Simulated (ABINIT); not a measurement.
# TiO (P-6m2) in ABINIT: notebook

One crystal, TiO, is run at these levels: PBEsol, LDA; tasks: single point, relaxation of cell and atoms.

Program: ABINIT 10.8.3 (patched build). These are calculated values, not measurements. Logs are shortened: lines on timing, memory, paths and dates and some standing lists are left out, and cuts for length are marked. The log counts tension as positive stress, the text compression.

### 1 The structure

Symmetry: P-6m2, No. 187, hexagonal system. The conventional cell has a = 3.031 Å, b = 3.031 Å, c = 3.238 Å, α = 90.00°, β = 90.00°, γ = 120.00°. Ti (site symmetry -6m2) has 6 O at 2.38 Å as nearest neighbours. O (site symmetry -6m2) has 6 Ti at 2.38 Å as nearest neighbours.

### 2 Single point, PBEsol

Input file run.abi:

```
# Pseudopotentials
pp_dirpath "./"
pseudos "Ti.upf, O.upf"

# Structure
acell 3*1.0
rprim
     5.7277598837     0.0000000000     0.0000000000
    -2.8638799419     4.9603855662     0.0000000000
     0.0000000000     0.0000000000     6.1183662737
ntypat 2
znucl 22 8
natom 2
typat 1 2
xred
     0.6666666667     0.3333333333     0.0000000000
     0.0000000000     0.0000000000     0.5000000000

# Plane-wave basis
ecut 42.0

# k points
kptopt 1
ngkpt 8 8 6
nshiftk 1
shiftk 0.0 0.0 0.0

# Exchange and correlation
ixc -116133

# Bands and occupations
nband 13
occopt 3
tsmear 0.00183747

# SCF cycle
nstep 100
tolvrs 1.0e-10

# Output
iomode 3
prtwf 0
prtden 0
prteig 0
prtebands 0
```

Potentials or basis: PseudoDojo NC SR PBEsol v0.4 stringent.

Started as:

```console
> abinit run.abi > log 2>&1
```

run.abo:

```text
.Version 10.8.3 of ABINIT
 Symmetries : space group P-6 m 2 (#187); Bravais hP (primitive hexag.)
================================================================================
 Values of the parameters that define the memory need of the present run
     intxc =       0    ionmov =       0      iscf =       7    lmnmax =       6
     lnmax =       6     mgfft =      36  mpssoang =       3    mqgrid =    3001
     natom =       2  nloc_mem =       1    nspden =       1   nspinor =       1
    nsppol =       1      nsym =      12    n1xccc =    2501    ntypat =       2
    occopt =       3   xclevel =       2
       mpw =        2296          nfft =       46656          nkpt =          40
================================================================================
================================================================================

--------------------------------------------------------------------------------
------------- Echo of variables that govern the present computation ------------
--------------------------------------------------------------------------------
 -outvars: echo values of preprocessed input variables --------
            acell      1.0000000000E+00  1.0000000000E+00  1.0000000000E+00 Bohr
              amu      4.78800000E+01  1.59994000E+01
             ecut      4.20000000E+01 Hartree
              ixc     -116133
         kptrlatt        8    0    0      0    8    0      0    0    6
          kptrlen      3.67101976E+01
            natom           2
            nband          13
            ngfft          36      36      36
             nkpt          40
            nstep         100
             nsym          12
           ntypat           2
           occopt           3
           prtden           0
        prtebands           0
           prteig           0
            prtwf           0
            rprim      5.7277598837E+00  0.0000000000E+00  0.0000000000E+00
                      -2.8638799419E+00  4.9603855662E+00  0.0000000000E+00
                       0.0000000000E+00  0.0000000000E+00  6.1183662737E+00
          spgroup         187
           tolvrs      1.00000000E-10
           tsmear      1.83747000E-03 Hartree
            typat      1  2
           xangst      1.5154999991E+00  8.7497433229E-01  0.0000000000E+00
                       1.5155029286E-10 -8.7497537619E-11  1.6188499989E+00
            xcart      2.8638799421E+00  1.6534618552E+00  0.0000000000E+00
                       2.8638854781E-10 -1.6534638279E-10  3.0591831369E+00
             xred      6.6666666670E-01  3.3333333330E-01  0.0000000000E+00
                       3.3333410106E-11 -3.3333373099E-11  5.0000000000E-01
            znucl       22.00000    8.00000

================================================================================

 chkinp: Checking input parameters for consistency.

[... 92 lines left out ...]
 Integrated electronic density in atomic spheres:
 ------------------------------------------------
 Atom  Sphere_radius  Integrated_density
    1        2.00000          9.40873707
    2        2.00000          6.01550211
================================================================================

 ----iterations are completed or convergence reached----

 Mean square residual over all n,k,spin=   56.218E-08; max=  19.884E-05
 reduced coordinates (array xred) for    2 atoms
       0.666666666700      0.333333333300      0.000000000000
       0.000000000033     -0.000000000033      0.500000000000
 rms dE/dt=  3.6021E-24; max dE/dt=  0.0000E+00; dE/dt below (all hartree)
    1       0.000000000000      0.000000000000      0.000000000000
    2       0.000000000000     -0.000000000000      0.000000000000

 cartesian coordinates (angstrom) at end:
    1      1.51549999910383     0.87497433229398     0.00000000000000
    2      0.00000000015155    -0.00000000008750     1.61884999890153

 cartesian forces (hartree/bohr) at end:
    1     -0.00000000000000    -0.00000000000000    -0.00000000000000
    2     -0.00000000000000     0.00000000000000    -0.00000000000000
 frms,max,avg= 5.1347938E-25 8.8937238E-25   0.000E+00  0.000E+00  0.000E+00 h/b

 cartesian forces (eV/Angstrom) at end:
    1     -0.00000000000000    -0.00000000000000    -0.00000000000000
    2     -0.00000000000000     0.00000000000000    -0.00000000000000
 frms,max,avg= 2.6404172E-23 4.5733367E-23   0.000E+00  0.000E+00  0.000E+00 e/A
 length scales=  1.000000000000  1.000000000000  1.000000000000 bohr
              =  0.529177210544  0.529177210544  0.529177210544 angstroms
 Fermi (or HOMO) energy (hartree) =   0.31081   Average Vxc (hartree)=  -0.42736
 Eigenvalues (hartree) for nkpt=  40  k points:
 kpt#   1, nband= 13, wtk=  0.00260, kpt=  0.0000  0.0000  0.0000 (reduced coord)
  -1.81397   -0.94650   -0.93452   -0.93452   -0.40904    0.14565    0.16903    0.16903
   0.22274    0.32942    0.34718    0.35130    0.36310
      occupation numbers for kpt#   1
   2.00000    2.00000    2.00000    2.00000    2.00000    2.00000    2.00000    2.00000
   2.00000    0.00008    0.00000    0.00000    0.00000
 prteigrs : prtvol=0 or 1, do not print more k-points.

--- !EnergyTerms
iteration_state     : {dtset: 1, }
comment             : Components of total free energy in Hartree
kinetic             :  3.42177347245975E+01
hartree             :  1.53593863703604E+01
xc                  : -1.26523982554199E+01
Ewald energy        : -5.54242365870639E+01
psp_core            :  2.17147975716149E+00
local_psp           : -5.73587409237545E+01
non_local_psp       : -2.18076079577786E+00
internal            : -7.58675357098966E+01
'-kT*entropy'       : -3.34418976283556E-05
total_energy        : -7.58675691517943E+01
total_energy_eV     : -2.06446172773315E+03
band_energy         : -8.79098407917862E+00
...

 Cartesian components of stress tensor (hartree/bohr^3)
  sigma(1 1)=  1.15435507E-03  sigma(3 2)=  0.00000000E+00
  sigma(2 2)=  1.15435507E-03  sigma(3 1)=  0.00000000E+00
  sigma(3 3)=  1.83790144E-03  sigma(2 1)=  1.37551255E-13

-Cartesian components of stress tensor (GPa)         [Pressure= -4.0666E+01 GPa]
- sigma(1 1)=  3.39622988E+01  sigma(3 2)=  0.00000000E+00
- sigma(2 2)=  3.39622988E+01  sigma(3 1)=  0.00000000E+00
- sigma(3 3)=  5.40729273E+01  sigma(2 1)=  4.04689763E-09

== END DATASET(S) ==============================================================
================================================================================

 -outvars: echo values of variables after computation  --------
            acell      1.0000000000E+00  1.0000000000E+00  1.0000000000E+00 Bohr
           etotal     -7.5867569152E+01
            fcart     -0.0000000000E+00 -8.8937238340E-25 -0.0000000000E+00
                      -0.0000000000E+00  8.8937238340E-25 -0.0000000000E+00
            rprim      5.7277598837E+00  0.0000000000E+00  0.0000000000E+00
                      -2.8638799419E+00  4.9603855662E+00  0.0000000000E+00
                       0.0000000000E+00  0.0000000000E+00  6.1183662737E+00
           strten      1.1543550738E-03  1.1543550731E-03  1.8379014424E-03
                       0.0000000000E+00  0.0000000000E+00  1.3755125472E-13
           xangst      1.5154999991E+00  8.7497433229E-01  0.0000000000E+00
                       1.5155029286E-10 -8.7497537619E-11  1.6188499989E+00
             xred      6.6666666670E-01  3.3333333330E-01  0.0000000000E+00
                       3.3333410106E-11 -3.3333373099E-11  5.0000000000E-01
 Calculation completed.
```

It took 46 s on 1 thread of AMD EPYC 7R43 (Zen 3), shared host; peak memory 0.07 GiB.

What came out:

```
Free energy                                           : -2064.4617 eV
Pressure                                              : -40.7 GPa
Band gap on the k mesh                                : none (metal or under the smearing width)
Valence electrons inside the program's atomic spheres : Ti 9.41; O 6.02
```

Levels at points of the mesh, in eV from the Fermi level:
| k point | band 6 | band 7 | band 8 | band 9 | band 10 | band 11 | band 12 | band 13 |
| --- | --- | --- | --- | --- | --- | --- | --- | --- |
| (0.00, 0.00, 0.00) | -4.49 | -3.86 | -3.86 | -2.40 | 0.51 | 0.99 | 1.10 | 1.42 |
| (0.50, 0.00, 0.00) | -6.82 | -5.06 | -3.88 | -1.65 | 1.08 | 1.46 | 1.80 | 2.17 |
| (0.00, 0.00, 0.50) | -7.40 | -3.63 | -3.63 | 0.05 | 0.07 | 0.07 | 1.51 | 1.51 |
| (0.50, 0.00, 0.50) | -6.10 | -6.04 | -4.59 | -0.82 | 0.92 | 1.87 | 2.14 | 2.35 |

Caveat: the pressure on the cell as given is tens of GPa; semilocal functionals often make such compounds metallic where correlation or magnetic order opens a gap, which also shifts bond lengths.

(Part 1 of 2 ends here.)
